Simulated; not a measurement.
Deforming SrN2

```
CELL_PARAMETERS angstrom
-1.90595 1.90595 3.14130
1.90595 -1.90595 3.14130
1.90595 1.90595 -3.14130
ATOMIC_POSITIONS crystal
Sr 0.00000 0.00000 0.00000
N 0.40240 0.40240 0.00000
N 0.59760 0.59760 0.00000
```

Atom numbers follow the list: Sr1, N2, N3.

The cell comes from COD entry 1534678, which wasn't checked; take it as a given geometry.

Theory: DFT, PBEsol, all-electron PAW with datasets made for the crystal, scalar-relativistic.

Numerical set-up: a Γ-centred 11×11×11 k mesh, Fermi–Dirac smearing of 0.01 eV, cutoff 940 eV (chosen by the program for this cell), no spin polarisation.

The unchanged cell is at -0.84 GPa.

In a metal, stresses and small energies carry noise from the k mesh.

x, y and z are the Cartesian axes of the cell as listed; fractional coordinates follow a strain, and an engineering shear is twice the off-diagonal strain component.

Task: One change gave: energy change under 1 meV/atom; stress change (xx, yy, zz, yz, xz, xy) 0.02, 0.02, -0.01, -0.14, -0.14, -0.47 GPa, compression positive. Which change was it?
A. equal xy, yz and zx engineering shear strains of +1 %
B. equal xy, yz and zx engineering shear strains of +2 %
C. equal xy, yz and zx engineering shear strains of -2 %

Result: A. For equal xy, yz and zx engineering shear strains of -2 %: energy change +1 meV/atom; stress change (xx, yy, zz, yz, xz, xy) 0.07, 0.07, 0.01, 0.34, 0.34, 1.01 GPa, compression positive; change of the force on N2 (0.012, 0.012, 0.008) eV/Å. For equal xy, yz and zx engineering shear strains of +2 %: energy change +1 meV/atom; stress change (xx, yy, zz, yz, xz, xy) 0.08, 0.08, -0.01, -0.27, -0.27, -0.94 GPa, compression positive; change of the force on N3 (0.017, 0.017, -0.007) eV/Å.

Timing: 4 timed runs behind this (inputs of 3 atoms) needed 69 s to 2.5 min of wall time each, on one thread of Arm Neoverse V2 or Intel Xeon Platinum 8259CL (Skylake/Cascade Lake). Launch command: `dft run input.yaml --threads 1 --pin off --max-ram 4096MiB --backend cpu --events-out ev --progress --plain --runs-dir out`. The hosts were shared, and the program was a development build.
